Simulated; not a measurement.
## Na2ZnH8S2O12: Electric field gradients

The cell is a measured structure from the Crystallography Open Database (COD), ions relaxed with PBE at fixed cell.

```cif
data_Na2ZnH8S2O12
_symmetry_space_group_name_H-M 'P2_1/c'
_symmetry_Int_Tables_number 14
_cell_length_a 5.5075
_cell_length_b 8.2127
_cell_length_c 11.0559
_cell_angle_alpha 90.000
_cell_angle_beta 99.958
_cell_angle_gamma 90.000
loop_
_atom_site_label
_atom_site_type_symbol
_atom_site_symmetry_multiplicity
_atom_site_Wyckoff_symbol
_atom_site_fract_x
_atom_site_fract_y
_atom_site_fract_z
Na Na 4 e 0.1212 0.0761 0.3633
Zn Zn 2 a 0.0000 0.0000 0.0000
H7 H 4 e 0.7661 0.9459 0.1821
H11 H 4 e 0.7807 0.1382 0.1577
H15 H 4 e 0.3300 0.8005 0.1366
H19 H 4 e 0.2377 0.7227 0.0096
S S 4 e 0.3850 0.2888 0.1381
O27 O 4 e 0.3658 0.2764 0.2726
O31 O 4 e 0.2210 0.4188 0.0792
O35 O 4 e 0.3268 0.1285 0.0765
O39 O 4 e 0.6508 0.3270 0.1315
O43 O 4 e 0.8790 0.0357 0.1661
O47 O 4 e 0.1769 0.7822 0.0763
```

One atom of each set is listed.

Computed with an electronic-structure code: DFT, r2SCAN, plane waves and PAW, scalar-relativistic, 500 eV cutoff, Γ-centred 4×3×2 k-points, Fermi–Dirac smearing 0.02 eV.

V_zz is the principal component of the electric field gradient with the largest magnitude, η = (V_xx − V_yy)/V_zz and C_Q = eQV_zz/h. ν_Q = 3|C_Q|/[2I(2I − 1)].

Na-23: I = 3/2, Q = 104.0 mb; ⁶⁷Zn: I = 5/2, Q = 122.0 mb; 2H: I = 1, Q = 2.858 mb; ³³S: I = 3/2, Q = -69.40 mb; O-17: I = 5/2, Q = -25.58 mb. Q values from Pyykkö, Mol. Phys. 116, 1328 (2018).

| site | atoms | first shell | C_Q (MHz) | η | ν_Q (MHz) |
| --- | --- | --- | --- | --- | --- |
| Na | 4 | 6 O at 2.35–2.53 Å | -1.63 | 0.40 | 0.813 |
| Zn | 2 | 6 O at 2.08–2.14 Å | -8.21 | 0.72 | 1.23 |
| H7 | 4 | 1 O at 1.00 Å; also 1 O at 1.69 Å | 0.193 | 0.11 | 0.289 |
| H11 | 4 | 1 O at 1.00 Å; also 1 O at 1.71 Å | 0.201 | 0.12 | 0.301 |
| H15 | 4 | 1 O at 0.99 Å; also 1 O at 1.81 Å | 0.218 | 0.12 | 0.327 |
| H19 | 4 | 1 O at 0.99 Å; also 1 O at 1.82 Å | 0.220 | 0.13 | 0.330 |
| S | 4 | 4 O at 1.48–1.51 Å | 1.89 | 0.63 | 0.947 |
| O27 | 4 | 1 S at 1.51 Å; also 2 H at 1.69–1.81 Å, 1 Na at 2.45 Å | -8.72 | 0.00 | 1.31 |
| O31 | 4 | 1 S at 1.48 Å; also 2 Na at 2.35–2.46 Å | -8.41 | 0.06 | 1.26 |
| O35 | 4 | 1 S at 1.49 Å, 1 Zn at 2.13 Å, angle 136° | -8.95 | 0.11 | 1.34 |
| O39 | 4 | 1 S at 1.51 Å; also 2 H at 1.71–1.82 Å, 1 Na at 2.40 Å | -8.69 | 0.08 | 1.30 |
| O43 | 4 | 2 H at 1.00 Å, 1 Zn at 2.08 Å; also 1 Na at 2.37 Å | 6.88 | 0.88 | 1.03 |
| O47 | 4 | 2 H at 0.99 Å, 1 Zn at 2.14 Å; also 1 Na at 2.53 Å | 7.82 | 0.72 | 1.17 |

At H7, H11, H15 and H19 V_zz points along its bond to O (within 3°) in each case. At O27, O31 and O39 V_zz points along its bond to S (within 2°) in each case. At O35 V_zz points along the shorter of its two bonds, to S (within 4°).

The largest force is 0.7 eV/Å, so the atoms aren't at the calculated equilibrium and relaxing them would move these values. With these PAW files V_zz is typically within 2 to 3 % of all-electron values, but misses above 10 % occur on Zn. The lattice is static: at room temperature water may turn and average the couplings of its hydrogen. The entry's hydrogen positions were far off; the other atoms hardly move on relaxation.

The run took 3.8 min of wall time (3.8 min of CPU time) and 2.3 GiB at its peak, on 1 thread of Arm Neoverse V2 (aarch64; 8 cores open to the job, memory cap 3.0 GiB, no GPU), a shared host with a load of 0.5 a core.
